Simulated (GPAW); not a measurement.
Here is a GPAW 26.7.0 calculation.

Contents of run.py:

```python
from ase import Atoms
from ase.filters import FrechetCellFilter
from ase.io import write
from ase.optimize import BFGS
from gpaw import GPAW, PW, setup_paths

setup_paths.insert(0, '.')

atoms = Atoms(['Ge', 'Ge'],
              cell=[[-2.495898, 2.650863, 1.436947],
                    [2.495898, -2.650863, 1.436947],
                    [2.495898, 2.650863, -1.436947]],
              scaled_positions=[[0.314057, 0.064057, 0.25],
                                [0.685943, 0.935943, 0.75]],
              pbc=True)

calc = GPAW(mode=PW(600),
            xc='PBEsol',
            kpts={'size': (8, 8, 8), 'gamma': True},
            occupations={'name': 'fermi-dirac', 'width': 0.05},
            nbands=11,
            convergence={'density': 1e-05, 'forces': 0.0001},
            maxiter=150,
            txt='gpaw.txt')
atoms.calc = calc
opt = BFGS(FrechetCellFilter(atoms), trajectory='relax.traj', logfile='-')
done = opt.run(fmax=0.02, steps=60)
calc.write('gs.gpw')
write('result.traj', atoms)
print('Converged:', done)
print('Cell:', atoms.cell.cellpar().round(4))
print('Volume:', round(atoms.get_volume(), 4))
print(atoms.get_scaled_positions().round(5))
```

Potentials or basis: PAW data sets generated in the run's folder for this functional, pw.

The run is started by

```console
$ gpaw-setup -f PBEsol Ge
$ OMP_NUM_THREADS=1 python run.py
```

Question: Estimate the space group after relaxing (to 0.05 Å).

Answer: Imma (No. 74).

Question: Predict the relaxed cell.

Answer: a = 3.854 Å, b = 3.854 Å, c = 3.854 Å, α = 101.26°, β = 94.72°, γ = 136.25°.

Question: Estimate the band gap on the k mesh.

Answer: None (metal or under the smearing width).

Question: What does it give for the relaxed volume?

Answer: 18.33 Å³/atom.

The path:
```
step  energy change (eV)  largest force (eV/Å)  pressure (GPa)  volume (Å³)
   1              0.0000                0.0196           -2.75        38.03
   2             -0.0043                0.0201           -2.27        37.76
   3             -0.0135                0.0220            0.22        36.52
   4             -0.0137                0.0214            0.13        36.56
   5             -0.0146                0.0162           -0.15        36.70
   6             -0.0147                0.0144           -0.07        36.67
```

Caveat: the real-space grid changes only in steps as the cell moves.

The PBEsol cell relaxation behind this (2 atoms in its input) took 2.8 min (wall time) on one thread of Arm Neoverse V2. The host was shared with other jobs.
